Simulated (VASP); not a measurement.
Crystal: Ni2P.

```
CELL_PARAMETERS angstrom
5.86200 0.00000 0.00000
-2.93100 5.07664 0.00000
0.00000 0.00000 3.37200
ATOMIC_POSITIONS crystal
Ni 0.40005 0.00000 0.50000
Ni 0.59995 0.59995 0.50000
Ni 0.00000 0.40005 0.50000
Ni 0.74005 0.00000 0.00000
Ni 0.25995 0.25995 0.00000
Ni 0.00000 0.74005 0.00000
P 0.33333 0.66667 0.00000
P 0.66667 0.33333 0.00000
P 0.00000 0.00000 0.50000
```

```yaml
Program: VASP 6.6.1
Task: relaxation of cell and atoms
Functional: PBEsol
Potentials_or_basis: VASP PAW PBE potentials, release 64 (Ni, P)
Cutoff: 600 eV
k_mesh: 9 × 9 × 11
Occupations: methfessel-paxton, width 0.1 eV
Spin: no spin polarisation
```

At the start: pressure -7.0 GPa; volume 11.15 Å³/atom.

Problem. How do energy, volume and symmetry change on relaxing?

Solution. Over 11 steps the energy falls by 8.8 meV/atom and the volume is 10.77 Å³/atom (-3.4 %); space group P-62m (No. 189, to 0.05 Å).

The path:
```csv
step,energy change (eV),largest force (eV/Å),pressure (GPa),volume (Å³)
1,0.0000,0.0822,-7.04,100.35
2,0.0200,0.1286,9.19,93.40
3,-0.0782,0.0758,-0.07,96.97
4,-0.0782,0.0755,0.10,96.90
5,-0.0790,0.0266,0.12,96.88
6,-0.0791,0.0294,0.10,96.87
7,-0.0791,0.0298,0.13,96.87
8,-0.0792,0.0145,-0.08,96.99
9,-0.0792,0.0134,-0.17,97.00
10,-0.0792,0.0145,-0.14,96.99
11,-0.0793,0.0070,-0.09,96.94
```

Final structure:
```
Ni P
1.0
     5.80138    0.00000    0.00000
    -2.90069    5.02414    0.00000
     0.00000    0.00000    3.32587
Ni P
6 3
Cartesian
  2.3236 0.0000 1.6629
  1.7389 3.0118 1.6629
  -1.1618 2.0123 1.6629
  4.2992 0.0000 0.0000
  0.7511 1.3010 0.0000
  3.6518 3.7232 0.0000
  0.0000 3.3494 3.3259
  2.9007 1.6747 3.3259
  5.8014 0.0000 1.6629
```

Caveat: the PAW data sets were made with another functional, which shifts forces and pressure a little.

Cost: the PBEsol cell relaxation behind this (9 atoms in its input) took 9.9 min of wall time on 4 MPI ranks of Intel Xeon Platinum 8559C (Emerald Rapids). Command: `mpirun -np 4 vasp_std > vasp.out`. The host was shared with other jobs, which can slow a run.
